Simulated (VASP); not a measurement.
Crystal: RbBi2.

```
Rb Bi
1.0
     0.00000    4.75754    4.75754
     4.75754    0.00000    4.75754
     4.75754    4.75754    0.00000
Rb Bi
2 4
Direct
  0.50000 0.50000 0.50000
  0.75000 0.75000 0.75000
  0.62500 0.12500 0.12500
  0.12500 0.12500 0.12500
  0.12500 0.12500 0.62500
  0.12500 0.62500 0.12500
```

The cell is a database's computed one.

Program: VASP 6.6.1. Alike in all runs: potentials or basis VASP PAW PBE potentials, release 64 (Rb_sv, Bi_d); cell as given; k mesh 8 × 8 × 8; cutoff (eV) 520; smearing methfessel-paxton 0.1 eV. Hardware: 4 MPI ranks on Intel(R) Xeon(R) 6975P-C (Granite Rapids), with other jobs on the host.

**Question.** Order these runs on this cell by their wall time, lowest first.
A. task density of states; level PBE; spin off; k mesh for the DOS 12 × 12 × 12; occupations for the DOS tetrahedron
B. task band structure; level r2SCAN; spin off
C. task band structure; level PBE; spin SOC, no magnetisation

**Answer.** A (170 s), B (910 s), C (1800 s).

Caveats: spin-orbit coupling is left out, which moves the levels of the heavy elements (some runs).
